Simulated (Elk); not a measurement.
# Sn2Ir with the speed of light scaled

```yaml
crystal:
  lattice:
    - [0.00000, 3.16900, 3.16900]
    - [3.16900, 0.00000, 3.16900]
    - [3.16900, 3.16900, 0.00000]
  atoms:
    - { symbol: Sn, position: [0.25000, 0.25000, 0.25000] }
    - { symbol: Sn, position: [0.75000, 0.75000, 0.75000] }
    - { symbol: Ir, position: [0.00000, 0.00000, 0.00000] }
```

The cell is entry 9009019 of the Crystallography Open Database, unrelaxed.

All numbers are PBEsol results (scalar-relativistic) from Elk 11.2.3 (with local patches), with a Γ-centred 9×9×9 k mesh, Fermi–Dirac smearing of 0.054 eV, R·Kmax = 7.5, lmax = 8, sphere radii Sn 2.37, Ir 2.55 bohr, no spin polarisation. Methods: all-electron APW+lo with Dirac cores.

Spin–orbit coupling is left out of the bands (the Dirac cores keep it), which matters for the heavy atoms. Elk's basis wasn't converged run by run.

The speed of light is multiplied by the factor in the first column at a fixed cell: 100 is the non-relativistic limit, and factors under 1 make relativity stronger than in nature. Core levels are depths below the Fermi level (valence top where gapped); d and s states are counted within 12 eV under the Fermi level.

| c/c0 | N(EF), interpolated DOS (states/eV/atom) | Ir 5s (eV) | Ir 4p splitting (eV) | centre of filled d (eV) | filled s in the sphere (e) | sphere electrons − Z, Ir |
| --- | --- | --- | --- | --- | --- | --- |
| 0.85 | 0.55 | 102.6 | 130.86 | -2.44 | 0.66 | -1.237 |
| 1 | 0.46 | 91.6 | 84.35 | -2.66 | 0.53 | -1.221 |
| 1.15 | 0.43 | 85.6 | 59.68 | -2.79 | 0.47 | -1.206 |
| 1.5 | 0.39 | 79.1 | 32.40 | ? | ? | -1.181 |
| 100 | 0.37 | 71.1 | 0.01 | -3.14 | 0.34 | ? |

Q: What belongs in the row "100", column "sphere electrons − Z, Ir"?

A: -1.139.

Q: What belongs in the row "1.5", column "centre of filled d (eV)"?

A: -2.94.

Q: Fill in "filled s in the sphere (e)" for the row "1.5".

A: 0.41.

Q: How does the Ir 4p splitting scale with c?

A: From c/c0 = 0.85 to 1.5 it falls from 130.86 to 32.40 eV, a power of c^-2.46. First-order theory gives c^−2; the excess comes from higher orders in (Z/c)², which pull the p1/2 state in.

Timing: 5 timed runs behind this (inputs of 3 atoms) needed 54 to 58 s of wall time each (median 55 s), on one thread of Arm Neoverse V1. Launch command: `OMP_NUM_THREADS=1 elk`. The hosts were shared, so the times are rough.
